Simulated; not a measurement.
**Two states of CrF3**

```
Cr F
1.0
     2.42725    1.40137    4.35915
    -2.42725    1.40137    4.35915
     0.00000   -2.80274    4.35915
Cr F
2 6
Direct
  0.00000 0.00000 0.00000
  0.50000 0.50000 0.50000
  0.87710 0.62290 0.25000
  0.25000 0.87710 0.62290
  0.62290 0.25000 0.87710
  0.12290 0.37710 0.75000
  0.75000 0.12290 0.37710
  0.37710 0.75000 0.12290
```

Level: r2SCAN; 500 eV; 5×5×5 Γ-centred mesh; fermi-dirac occupations (width 0.0544 eV); the program, fixed geometry.

State A: Cr1 up, Cr2 down (collinear spin). State B: Cr1 up, Cr2 up (collinear spin).

Which state is lower, and how do they differ?

State A is lower by 4.9 meV an atom at zero smearing.

| state | free energy (meV/atom) | largest moment in a small sphere (μB) | net moment (μB/cell) | gap on mesh (eV) | pressure (GPa) | largest force (eV/Å) |
| --- | --- | --- | --- | --- | --- | --- |
| A | 0.0 | 2.34 | 0.00 | 3.07 | 7.2 | 0.30 |
| B | 4.9 | 2.38 | 6.00 | 2.41 | 7.8 | 0.36 |

Origin: a database entry at a rescaled volume. Caveats: an odd or shifted mesh can miss the band edges, so this level's true gap may be smaller.

Timing: of two timed runs behind this (inputs of 8 atoms), the shorter took 74 s of wall time and the longer 93 s, on one thread (processor not recorded). The program was a development build.
